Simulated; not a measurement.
# SnAu: convergence and cost

An exercise on one series of results from a longer session: the logs are not shown, and one member is left open.

The COD entry's cell or inner coordinates are ideal or old and differ from later refinements, so a difference from it is no clean test against experiment.

Computed with an electronic-structure code (DFT r2SCAN, scalar-relativistic, plane waves, PAW for the base; runs at other levels say so in their headings and inputs, unless a step's input says otherwise).

1 further run of the same task is left out (set aside as unsound or not needed). Runs told in other sessions of the task aren't counted.

### The system as given

Symmetry: P6_3/mmc, No. 194, hexagonal system. Conventional cell: a = 4.314 Å, b = 4.314 Å, c = 5.512 Å, α = 90.00°, β = 90.00°, γ = 120.00°. Sn (site symmetry -6m2) is surrounded by 6 Au at 2.85 Å. Around Au (site symmetry -3m) lie 2 Au at 2.76 Å and 6 Sn at 2.85 Å.

As a file:

```
Sn Au
1.0
     4.31400    0.00000    0.00000
    -2.15700    3.73603    0.00000
     0.00000    0.00000    5.51200
Sn Au
2 2
Direct
  0.33333 0.66667 0.25000
  0.66667 0.33333 0.75000
  0.00000 0.00000 0.00000
  0.00000 0.00000 0.50000
```

The structure comes from the Crystallography Open Database; it is used as listed.

### The base input

input.yaml reads:

```yaml
crystal:
  lattice:
    - [4.3139984447, 0.0, 0.0]
    - [-2.1569992223, 3.736032245, 0.0]
    - [0.0, 0.0, 5.512]
  atoms:
    - { symbol: Sn, position: [0.3333333333, 0.6666666667, 0.25] }
    - { symbol: Sn, position: [0.6666666667, 0.3333333333, 0.75] }
    - { symbol: Au, position: [0.0, 0.0, 0.0] }
    - { symbol: Au, position: [0.0, 0.0, 0.5] }
basis:
  ecutwfc: 500
kpoints:
  mp_grid: { grid: [12, 12, 8] }
hamiltonian:
  xc: r2scan
scf:
  occupations: { method: gaussian, width: 0.1 }
output:
  forces: true
  stress: true
  eigenvalues: true
  populations: true
```

It was run beforehand and gave: -9601.1953 eV/atom at zero smearing, pressure 3.44 GPa, largest force 0.000 eV/Å, no gap on the mesh, in 6 SCF cycles and 37 s.

Set-up of the first run:

input.yaml reads:

```yaml
crystal:
  lattice:
    - [4.3139984447, 0.0, 0.0]
    - [-2.1569992223, 3.736032245, 0.0]
    - [0.0, 0.0, 5.512]
  atoms:
    - { symbol: Sn, position: [0.3333333333, 0.6666666667, 0.25] }
    - { symbol: Sn, position: [0.6666666667, 0.3333333333, 0.75] }
    - { symbol: Au, position: [0.0, 0.0, 0.0] }
    - { symbol: Au, position: [0.0, 0.0, 0.5] }
basis:
  ecutwfc: 420
kpoints:
  mp_grid: { grid: [12, 12, 8] }
hamiltonian:
  xc: lda
scf:
  occupations: { method: gaussian, width: 0.1 }
output:
  forces: true
  stress: true
  eigenvalues: true
relax:
  adjacent_minimum: "off"
  f_tol: 0.01
  max_steps: 60
  cell: { stress_tol: 0.05 }
```

Started as:

```sh
$ dft run input.yaml --threads 1 --pin off --max-ram 2560MiB --backend cpu --events-out ev --progress --plain --runs-dir out
```

Among the steps run: Relaxing with functional LDA; Relaxing with functional PBEsol; Relaxing with functional PBE; Relaxing with functional r2SCAN.

One table of the session follows, with a row left open; its other results are not shown here.

It belongs to the step «What the functional of a full relaxation changes». 

| functional | a (Å) | c (Å) | volume (Å³/atom) |
| --- | --- | --- | --- |
| LDA | 4.294 | 5.506 | 21.98 |
| PBEsol | 4.335 | 5.553 | 22.59 |
| PBE | ? | ? | ? |
| r2SCAN | 4.355 | 5.607 | 23.03 |

**Question.** Estimate the row for PBE.

The run gave: a (Å): 4.414; c (Å): 5.670; volume (Å³/atom): 23.92. In the column «a (Å)» it is the highest.

To keep in mind: The reported cell holds thermal expansion and zero-point motion, which these runs lack, so a slightly small volume is expected.

Wall times with 4 atoms in the input, where recorded: r2SCAN single point, 43 s; LDA cell relaxation, 57 s; PBEsol cell relaxation, 66 s; PBE cell relaxation, 78 s; r2SCAN cell relaxation, 2.8 min. They ran on one thread of Intel Xeon Platinum 8259CL (Skylake/Cascade Lake). Each time covers all that its run computed. The hosts were shared, so the times are rough. The program was a development build.
